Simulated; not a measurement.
HgS:

```
Hg S
1.0
     0.00000    2.92585    2.92585
     2.92585    0.00000    2.92585
     2.92585    2.92585    0.00000
Hg S
1 1
Direct
  0.00000 0.00000 0.00000
  0.75000 0.75000 0.75000
```

Measurements of this composition are mostly on another form, of space group No. 152.

- Program: an electronic-structure code
- Task: relaxation of cell and atoms
- Functional: revPBE
- Potentials or basis: all-electron LAPW, scalar-relativistic
- Basis error allowed: 0.001 eV/atom
- k mesh: 8 × 8 × 8
- Occupations: fermi-dirac, width 0.05 eV
- Spin: no spin polarisation

At the start: volume 25.05 Å³/atom.

Where does the relaxation end?

Over 5 steps the energy falls by 44.9 meV/atom and the volume is 27.74 Å³/atom (+10.8 %); space group F-43m (No. 216, to 0.05 Å).

Step by step:
| step | energy change (eV) | largest force (eV/Å) | volume (Å³) |
| --- | --- | --- | --- |
| 1 | 0.0000 | 0.0000 | 50.09 |
| 2 | -0.0894 | 0.0000 | 55.14 |
| 3 | -0.0897 | 0.0000 | 55.42 |
| 4 | -0.0897 | 0.0000 | 55.48 |
| 5 | -0.0897 | 0.0000 | 55.48 |

Final structure:
```
Hg S
1.0
     0.00000    3.02722    3.02722
     3.02722    0.00000    3.02722
     3.02722    3.02722    0.00000
Hg S
1 1
Direct
  0.00000 0.00000 0.00000
  0.75000 0.75000 0.75000
```

Caveat: the volume moved by +11 % from the deposited cell, more than functionals usually miss.

Timing: the revPBE cell relaxation behind this (2 atoms in its input) took 87 s of wall time on one thread of Intel Xeon at 2.5 GHz (Skylake/Cascade Lake), with a peak memory of 0.34 GiB. Command: `dft run input.yaml --threads 1 --pin off --max-ram 3072MiB --backend cpu --events-out ev --progress --plain --runs-dir out`. The host was shared, and the program was a development build.
